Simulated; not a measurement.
Si2W under changes of volume

One of the cells (13.479 Å³/atom); the others are scaled copies at fixed shape and fractional positions:

```
W Si
1.0
    -1.60690    1.60690    3.91495
     1.60690   -1.60690    3.91495
     1.60690    1.60690   -3.91495
W Si
1 2
Direct
  0.00000 0.00000 0.00000
  0.66530 0.66530 0.00000
  0.33470 0.33470 0.00000
```

| Item | Value |
| --- | --- |
| Program | unnamed code |
| Functional | r2SCAN |
| Potentials or basis | all-electron LAPW, scalar-relativistic |
| Cutoff | 218 eV (chosen from the basis error) |
| Basis error allowed | 0.002 eV/atom |
| k mesh | 12 × 12 × 12 |
| Occupations | fermi-dirac, width 0.05 eV |
| Spin | no spin polarisation |

| volume (Å³/atom) | energy over the lowest point (meV/atom) | pressure (GPa) | largest force (eV/Å) |
| --- | --- | --- | --- |
| 12.670 | ? | ? | ? |
| 12.939 | 12.45 | 9.1 | 0.101 |
| 13.209 | 1.88 | 3.6 | 0.037 |
| 13.479 | 0.00 | -1.3 | 0.024 |
| 13.748 | 5.92 | -5.7 | 0.081 |
| 14.018 | 18.86 | -9.6 | 0.136 |
| 14.287 | 38.08 | -13.1 | 0.187 |

**Question.** What does the run at 12.670 Å³/atom give?

**Answer.** Energy over the lowest point 32.68 meV/atom; pressure 15.1 GPa; largest force 0.169 eV/Å.

Worked out: A Birch-Murnaghan fit of order 3 (a polynomial in V^(-2/3)) to the other rows has its minimum at 13.40 Å³/atom with B0 = V·E''(V) = 237 GPa and B' = 4.2 at fixed shape and positions, which overstates the stiffness. It gives 32.59 meV/atom at 12.670 Å³/atom, against the run's 32.68, and -dE/dV = 15.1 GPa, against 15.1.

Energies are extrapolated to zero smearing.

Timing: 7 timed runs behind this (r2SCAN single point; inputs of 3 atoms) took 8.2 to 9.5 s of wall time each (median 9.3 s), on 2 threads of AMD EPYC 9R45 (Zen 5). Launch command: `dft run input.yaml --threads 2 --pin off --max-ram 6144MiB --backend cpu --events-out ev --progress --plain --runs-dir out`. The hosts were shared, and the program was a development build.
